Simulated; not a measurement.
**Electrostatic potentials at the O nuclei in ZrO₂**

Cell: a Materials Project structure (computed, not necessarily an observed phase).

```
Zr O
1.0
     7.66609    0.00000    0.00000
     0.00000    3.44779    0.00000
     0.00000    0.00000    5.42584
Zr O
4 8
Direct
  0.83043 0.25000 0.14395
  0.33043 0.25000 0.35605
  0.66957 0.75000 0.64395
  0.16957 0.75000 0.85605
  0.10998 0.25000 0.10845
  0.35664 0.75000 0.13095
  0.85664 0.75000 0.36905
  0.60998 0.25000 0.39155
  0.39002 0.75000 0.60845
  0.14336 0.25000 0.63095
  0.64336 0.25000 0.86905
  0.89002 0.75000 0.89155
```

Atom numbers follow the list; atoms alike are taken as one site, whose name carries the number of the first.

The numbers come from a DFT calculation (PBE, plane waves and PAW (field gradients read without the response of the frozen cores, which leaves them typically 4 to 6 % off), with spin–orbit coupling, 420 eV cutoff, Γ-centred 3×6×4 k-points, Fermi–Dirac smearing 0.02 eV).

The potential at a nucleus is that of all electrons and the other nuclei. A higher potential binds the core electrons more strongly, so differences between sites of one element are the initial-state part of core-level shifts.

**Question.** Rank the O sites by the potential at the nucleus, lowest first, and give each against the lowest.
A. atom 5: 4 Zr at 2.15–2.25 Å
B. atom 6: 3 Zr at 2.07–2.12 Å

**Answer.** B (0.00 V), A (0.19 V).

The run behind this (12 atoms in its input) took 64 s (wall time) on one thread of Intel Xeon 6975P-C (Granite Rapids), with a peak memory of 1.1 GiB. The command was `dft run input.yaml --threads 1 --pin off --max-ram 3072MiB --backend cpu --events-out ev --progress --plain --runs-dir out`. The host was shared, so the time is rough. The program was a development build.
